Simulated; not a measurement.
Calculated with an electronic-structure code: H2O, relaxation

Input:

```yaml
crystal:
  lattice:
    - [4.495254, 0.0, 0.0]
    - [2.247627, -3.893144, 0.0]
    - [0.0, 0.0, -7.317181]
  atoms:
    - { symbol: O, position: [0.6648, 0.6704, 0.9369] }
    - { symbol: O, position: [0.3352, 0.3296, 0.4369] }
    - { symbol: O, position: [0.3255, 0.349, 0.0631] }
    - { symbol: O, position: [0.6745, 0.651, 0.5631] }
    - { symbol: H, position: [0.6636, 0.6728, 0.8037] }
    - { symbol: H, position: [0.3364, 0.3272, 0.3037] }
    - { symbol: H, position: [0.5363, 0.9274, 0.9817] }
    - { symbol: H, position: [0.4637, 0.0726, 0.4817] }
    - { symbol: H, position: [0.4514, 0.4504, 0.0183] }
    - { symbol: H, position: [0.5486, 0.5496, 0.5183] }
    - { symbol: H, position: [0.0982, 0.4504, 0.0183] }
    - { symbol: H, position: [0.9018, 0.5496, 0.5183] }
  symmetry: { tolerance: 0.0003 }
kpoints:
  mp_grid: { grid: [5, 5, 3], shift: [0, 0, 0] }
magnetization:
  spin_polarized: false
scf:
  occupations: { method: fermi_dirac }
  lower_state_search: "off"
hamiltonian:
  pseudopotentials: { kind: paw }
  xc: r2scan
basis:
  ecutwfc: 500
  fft_grid_basis: typed
relax:
  max_steps: 40
  cell: { p_target: 0.0 }
  f_tol: 0.03
output:
  forces: true
  stress: true
  eigenvalues: true
  bader: false
  populations: true
  elf: true
  write_potential: true
  volumetric_format: npy
  dos:
    e_range: [-12, 8]
    de: 0.05
    projected: { site_lists: { H: [H], O: [O] } }
  write_density: true
checkpoint:
  read: saved_state
```

The command:

```bash
dft run input.yaml --threads 2 --pin off --max-ram 3584MiB --backend cpu --events-out ev --progress --plain --runs-dir out
```

Origin of the cell: a database entry, scaled a little.

The smearing width isn't typed, so it takes its default of 0.1 eV.

The saved state is a converged single point of the same cell.

Steps («new basis» is an SCF on plane waves selected anew at the same cell):

| step | ΔF (meV/atom) | max force component (eV/Å) | P (GPa) | volume (Å³) | SCF iterations | step was |
| --- | --- | --- | --- | --- | --- | --- |
| 1 | 0.0 | 2.367 | 0.40 | 128.06 | 5 | accepted |
| 2 | -27.2 | 0.967 | -0.13 | 126.09 | 6 | accepted |
| 3 | -33.3 | 0.087 | -0.11 | 123.96 | 6 | accepted |
| 4 | -33.6 | 0.056 | -0.03 | 122.94 | 6 | accepted |
| 5 | -33.8 | 0.014 | -0.01 | 121.72 | 6 | accepted |
| 6 | -33.8 | 0.002 | 0.01 | 121.56 | 6 | accepted |
| 7 | -33.8 | 0.006 | 0.00 | 121.56 | 8 | accepted |
| 8 | -33.5 | 0.005 | 0.00 | 121.56 | 5 | new basis |

Before:

Space group Cmc2_1 (No. 36); the run's cell has a = 4.495 Å, b = 4.495 Å, c = 7.317 Å, α = 90.00°, β = 90.00°, γ = 60.00°. Shortest distances: H–O 0.95 Å, H–H 1.59 Å, O–O 2.73 Å.

The relaxed structure.

Space group Cmc2_1 (No. 36); the run's cell has a = 4.405 Å, b = 4.432 Å, c = 7.175 Å, α = 90.00°, β = 90.00°, γ = 60.20°. Shortest distances: H–O 0.99 Å, H–H 1.58 Å, O–O 2.70 Å.

```xyz
12
Lattice="4.4048 0.0000 0.0000 2.2024 -3.8460 0.0000 0.0000 0.0000 -7.1754" Properties=species:S:1:pos:R:3 pbc="T T T"
O     4.4048   -2.5879   -6.7466
O     2.2024   -1.2580   -3.1589
O     2.2024   -1.2949   -0.4565
O     4.4048   -2.5510   -4.0442
H     4.4048   -2.5942   -5.7591
H     2.2024   -1.2517   -2.1714
H     4.4048   -3.5328   -7.0339
H     2.2024   -0.3131   -3.4462
H     2.9923   -1.7875   -0.1265
H     3.6150   -2.0585   -3.7142
H     1.4126   -1.7875   -0.1265
H     5.1947   -2.0585   -3.7142
```

| Quantity | Value |
| --- | --- |
| Free energy lowered by | 33.5 meV/atom |
| Volume change | -5.07 % |
| Final pressure | 0.00 GPa |
| Relaxation steps listed | 8 |
| Formation energy (elements under the same functional, gases as molecules, uncorrected) | -1.045 eV/atom |
| Gap on the mesh | 6.18 eV |

Caveats: the database entry stands far from equilibrium and may be faulty; the relaxation held the start's symmetry, so the end may be a saddle point.

Time: 73 s on 2 threads of Arm Neoverse V1 (shared host), peak memory 0.63 GiB, from a saved density.
